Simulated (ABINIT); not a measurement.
# SiC (Moissanite 3C) (F-43m) in ABINIT: a series of runs, part 2 of 2

ABINIT 10.8.3 (patched build). The steps go on from the part before.

### Step 3. Single point, PBEsol

The input, run.abi:

```
# Pseudopotentials
pp_dirpath "./"
pseudos "Si.upf, C.upf"

# Structure
acell 3*1.0
rprim
     0.0000000000     4.1177132256     4.1177132256
     4.1177132256     0.0000000000     4.1177132256
     4.1177132256     4.1177132256     0.0000000000
ntypat 2
znucl 14 6
natom 2
typat 1 2
xred
     0.0000000000     0.0000000000     0.0000000000
     0.7500000000     0.7500000000     0.7500000000

# Plane-wave basis
ecut 37.0

# k points
kptopt 1
ngkpt 8 8 8
nshiftk 1
shiftk 0.0 0.0 0.0

# Exchange and correlation
ixc -116133

# Bands and occupations
nband 8
occopt 3
tsmear 0.00183747

# SCF cycle
nstep 100
tolvrs 1.0e-10

# Output
iomode 3
prtwf 0
prtden 0
prteig 0
prtebands 0
enunit 2
```

Potentials or basis: PseudoDojo NC SR PBEsol v0.4 stringent.

Started as:

```console
$ abinit run.abi > log 2>&1
```

run.abo:

```text
.Version 10.8.3 of ABINIT
 Symmetries : space group F-4 3 m (#216); Bravais cF (face-center cubic)
================================================================================
 Values of the parameters that define the memory need of the present run
     intxc =       0    ionmov =       0      iscf =       7    lmnmax =       6
     lnmax =       6     mgfft =      32  mpssoang =       3    mqgrid =    3001
     natom =       2  nloc_mem =       1    nspden =       1   nspinor =       1
    nsppol =       1      nsym =      24    n1xccc =    2501    ntypat =       2
    occopt =       3   xclevel =       2
       mpw =        1514          nfft =       32768          nkpt =          29
================================================================================
================================================================================

--------------------------------------------------------------------------------
------------- Echo of variables that govern the present computation ------------
--------------------------------------------------------------------------------
 -outvars: echo values of preprocessed input variables --------
            acell      1.0000000000E+00  1.0000000000E+00  1.0000000000E+00 Bohr
              amu      2.80855000E+01  1.20110000E+01
             ecut      3.70000000E+01 Hartree
           enunit           2
              ixc     -116133
         kptrlatt        8    0    0      0    8    0      0    0    8
          kptrlen      4.65866071E+01
            natom           2
            nband           8
            ngfft          32      32      32
             nkpt          29
            nstep         100
             nsym          24
           ntypat           2
           occopt           3
           prtden           0
        prtebands           0
           prteig           0
            prtwf           0
            rprim      0.0000000000E+00  4.1177132256E+00  4.1177132256E+00
                       4.1177132256E+00  0.0000000000E+00  4.1177132256E+00
                       4.1177132256E+00  4.1177132256E+00  0.0000000000E+00
          spgroup         216
           tolvrs      1.00000000E-10
           tsmear      1.83747000E-03 Hartree
            typat      1  2
           xangst      0.0000000000E+00  0.0000000000E+00  0.0000000000E+00
                       3.2684999978E+00  3.2684999978E+00  3.2684999978E+00
            xcart      0.0000000000E+00  0.0000000000E+00  0.0000000000E+00
                       6.1765698384E+00  6.1765698384E+00  6.1765698384E+00
             xred      0.0000000000E+00  0.0000000000E+00  0.0000000000E+00
                       7.5000000000E-01  7.5000000000E-01  7.5000000000E-01
            znucl       14.00000    6.00000

================================================================================

 chkinp: Checking input parameters for consistency.

================================================================================
== DATASET  1 ==================================================================

--- !DatasetInfo
iteration_state: {dtset: 1, }
dimensions: {natom: 2, nkpt: 29, mband: 8, nsppol: 1, nspinor: 1, nspden: 1, mpw: 1514, }
cutoff_energies: {ecut:  37.0, pawecutdg:  -1.0, }
electrons: {nelect:   8.00000000E+00, charge:   0.00000000E+00, occopt:   3.00000000E+00, tsmear:   1.83747000E-03, }
meta: {optdriver: 0, ionmov: 0, optcell: 0, iscf: 7, paral_kgb: 0, }
...

 Real(R)+Recip(G) space primitive vectors, cartesian coordinates (Bohr,Bohr^-1):
 R(1)=  0.0000000  4.1177132  4.1177132  G(1)= -0.1214266  0.1214266  0.1214266
[... 49 lines left out ...]
lattice_vectors:
- [  0.0000000,   4.1177132,   4.1177132, ]
- [  4.1177132,   0.0000000,   4.1177132, ]
- [  4.1177132,   4.1177132,   0.0000000, ]
lattice_lengths: [   5.82333,    5.82333,    5.82333, ]
lattice_angles: [ 60.000,  60.000,  60.000, ] # degrees, (23, 13, 12)
lattice_volume:   1.3963629E+02
convergence: {deltae: -4.086E-14, res2:  5.998E-13, residm:  4.211E-05, diffor: null, }
etotal    :  -1.02559267E+01
entropy   :   0.00000000E+00
fermie    :   2.82440409E-01
cartesian_stress_tensor: # hartree/bohr^3
- [  1.28969702E-05,   0.00000000E+00,   0.00000000E+00, ]
- [  0.00000000E+00,   1.28969702E-05,   0.00000000E+00, ]
- [  0.00000000E+00,   0.00000000E+00,   1.28969702E-05, ]
pressure_GPa:  -3.7944E-01
xred      :
- [  0.0000E+00,   0.0000E+00,   0.0000E+00, Si]
- [  7.5000E-01,   7.5000E-01,   7.5000E-01,  C]
cartesian_forces: # hartree/bohr
- [ -0.00000000E+00,  -0.00000000E+00,  -0.00000000E+00, ]
- [ -0.00000000E+00,  -0.00000000E+00,  -0.00000000E+00, ]
force_length_stats: {min:   0.00000000E+00, max:   0.00000000E+00, mean:   0.00000000E+00, }
...

 Integrated electronic density in atomic spheres:
 ------------------------------------------------
 Atom  Sphere_radius  Integrated_density
    1        2.00000          1.92896633
    2        2.00000          4.21137165
================================================================================

 ----iterations are completed or convergence reached----

 Mean square residual over all n,k,spin=   29.003E-08; max=  42.113E-06
 reduced coordinates (array xred) for    2 atoms
       0.000000000000      0.000000000000      0.000000000000
       0.750000000000      0.750000000000      0.750000000000
 rms dE/dt=  0.0000E+00; max dE/dt=  0.0000E+00; dE/dt below (all hartree)
    1       0.000000000000      0.000000000000      0.000000000000
    2       0.000000000000      0.000000000000      0.000000000000

 cartesian coordinates (angstrom) at end:
    1      0.00000000000000     0.00000000000000     0.00000000000000
    2      3.26849999781472     3.26849999781472     3.26849999781472

 cartesian forces (hartree/bohr) at end:
    1     -0.00000000000000    -0.00000000000000    -0.00000000000000
    2     -0.00000000000000    -0.00000000000000    -0.00000000000000
 frms,max,avg= 0.0000000E+00 0.0000000E+00   0.000E+00  0.000E+00  0.000E+00 h/b

 cartesian forces (eV/Angstrom) at end:
    1     -0.00000000000000    -0.00000000000000    -0.00000000000000
    2     -0.00000000000000    -0.00000000000000    -0.00000000000000
 frms,max,avg= 0.0000000E+00 0.0000000E+00   0.000E+00  0.000E+00  0.000E+00 e/A
 length scales=  1.000000000000  1.000000000000  1.000000000000 bohr
              =  0.529177210544  0.529177210544  0.529177210544 angstroms
 Fermi (or HOMO) energy (hartree) =   0.28244   Average Vxc (hartree)=  -0.42012
 Eigenvalues (hartree) for nkpt=  29  k points:
 kpt#   1, nband=  8, wtk=  0.00195, kpt=  0.0000  0.0000  0.0000 (reduced coord)
  -0.30778    0.25946    0.25946    0.25946    0.48631    0.52535    0.52535    0.52535
      occupation numbers for kpt#   1
   2.00000    1.99999    1.99999    1.99999    0.00000    0.00000    0.00000    0.00000
 prteigrs : prtvol=0 or 1, do not print more k-points.

 Fermi (or HOMO) energy (eV) =   7.68560   Average Vxc (eV)= -11.43207
 Eigenvalues (   eV  ) for nkpt=  29  k points:
 kpt#   1, nband=  8, wtk=  0.00195, kpt=  0.0000  0.0000  0.0000 (reduced coord)
  -8.37500    7.06034    7.06034    7.06034   13.23330   14.29553   14.29553   14.29553
 prteigrs : prtvol=0 or 1, do not print more k-points.

--- !EnergyTerms
iteration_state     : {dtset: 1, }
comment             : Components of total free energy in Hartree
kinetic             :  5.86836504718164E+00
hartree             :  1.14619057890558E+00
xc                  : -3.75332141212359E+00
Ewald energy        : -1.04656108845111E+01
psp_core            :  6.99748147665049E-01
local_psp           : -4.05130550981661E+00
non_local_psp       :  3.00007343917276E-01
internal            : -1.02559266887817E+01
'-kT*entropy'       : -2.77595330481974E-09
total_energy        : -1.02559266915577E+01
total_energy_eV     : -2.79077982514443E+02
band_energy         :  3.35456596074033E-01
...

 Cartesian components of stress tensor (hartree/bohr^3)
  sigma(1 1)=  1.28969702E-05  sigma(3 2)=  0.00000000E+00
  sigma(2 2)=  1.28969702E-05  sigma(3 1)=  0.00000000E+00
  sigma(3 3)=  1.28969702E-05  sigma(2 1)=  0.00000000E+00

-Cartesian components of stress tensor (GPa)         [Pressure= -3.7944E-01 GPa]
- sigma(1 1)=  3.79441964E-01  sigma(3 2)=  0.00000000E+00
- sigma(2 2)=  3.79441964E-01  sigma(3 1)=  0.00000000E+00
- sigma(3 3)=  3.79441964E-01  sigma(2 1)=  0.00000000E+00

== END DATASET(S) ==============================================================
================================================================================

 -outvars: echo values of variables after computation  --------
            acell      1.0000000000E+00  1.0000000000E+00  1.0000000000E+00 Bohr
           etotal     -1.0255926692E+01
            fcart     -0.0000000000E+00 -0.0000000000E+00 -0.0000000000E+00
                      -0.0000000000E+00 -0.0000000000E+00 -0.0000000000E+00
            rprim      0.0000000000E+00  4.1177132256E+00  4.1177132256E+00
                       4.1177132256E+00  0.0000000000E+00  4.1177132256E+00
                       4.1177132256E+00  4.1177132256E+00  0.0000000000E+00
           strten      1.2896970225E-05  1.2896970225E-05  1.2896970225E-05
                       0.0000000000E+00  0.0000000000E+00  0.0000000000E+00
           xangst      0.0000000000E+00  0.0000000000E+00  0.0000000000E+00
                       3.2684999978E+00  3.2684999978E+00  3.2684999978E+00
             xred      0.0000000000E+00  0.0000000000E+00  0.0000000000E+00
                       7.5000000000E-01  7.5000000000E-01  7.5000000000E-01
 Calculation completed.
```

Results:

- Free energy: -279.0780 eV
- Pressure: -0.4 GPa
- Band gap on the k mesh: 1.24 eV, indirect (least direct gap 4.46 eV)
- Valence electrons inside the program's atomic spheres: Si 1.93; C 4.21

Levels at points of the mesh, in eV from the valence-band top:
```tsv
k point	band 1	band 2	band 3	band 4	band 5	band 6	band 7	band 8
(0.00, 0.00, 0.00)	-15.44	0.00	0.00	0.00	6.17	7.24	7.24	7.24
(0.50, 0.00, 0.00)	-11.83	-8.61	-1.06	-1.06	5.36	7.14	7.14	9.92
(0.50, 0.50, 0.00)	-10.37	-7.85	-3.22	-3.22	1.24	4.20	13.92	13.92
```

### Step 4. How close it comes

Step 3. Measured gap of SiC: 2.4 eV (indirect; quoted in “Insight into the structural, elastic and electronic properties of a new orthorhombic 6O-SiC polytype”, 2020, pmc:7200658). This calculation gives 1.24 eV (-1.16 eV). The value is that of PBEsol on a finite k mesh, which can miss the band edges, without temperature or zero-point motion. Semilocal functionals fall short of measured gaps as a rule.
